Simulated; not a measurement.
Take a crystal in which Al has been replaced by In on all its sites, with the cell rescaled by a rough guess (in some cases also distorted within its space group) and nothing relaxed:

```cif
data_structure
_symmetry_space_group_name_H-M 'P 1'
_symmetry_Int_Tables_number 1
_cell_length_a 6.9780
_cell_length_b 6.9780
_cell_length_c 6.9780
_cell_angle_alpha 104.816
_cell_angle_beta 104.816
_cell_angle_gamma 119.248
_cell_volume 255.76
loop_
_atom_site_label
_atom_site_type_symbol
_atom_site_fract_x
_atom_site_fract_y
_atom_site_fract_z
_atom_site_occupancy
Na1 Na 0.75000 0.75000 0.00000 1
Na2 Na 0.25000 0.25000 0.00000 1
In1 In 0.25000 0.75000 0.50000 1
In2 In 0.75000 0.25000 0.50000 1
Te1 Te 0.17226 0.67226 0.84452 1
Te2 Te 0.67226 0.82774 0.50000 1
Te3 Te 0.32774 0.17226 0.50000 1
Te4 Te 0.82774 0.32774 0.15548 1
```

All numbers below come from DFT r2SCAN, scalar-relativistic, plane waves, PAW.

Settings: cutoff 500 eV, Γ-centred mesh 6×6×6 on the computed 8-atom cell, Gaussian smearing of 0.02 eV; no spin polarisation.

Problem. What pressure does the cell carry?

Solution. The pressure is 2.9 GPa (positive in compression), so the cell would expand.

Problem. Is it a metal on this mesh?

Solution. No: the gap is 1.43 eV, the least direct gap 1.60 eV.

Problem. What is its energy against the elements in their standard states?

Solution. -0.704 eV/atom at this unrelaxed geometry, with the elements in the same functional.

Spin-orbit coupling is left out, which matters for the bands of heavy elements.

Cost: 1 run of about 1.2 core-minutes, on Arm Neoverse V2 (shared hosts).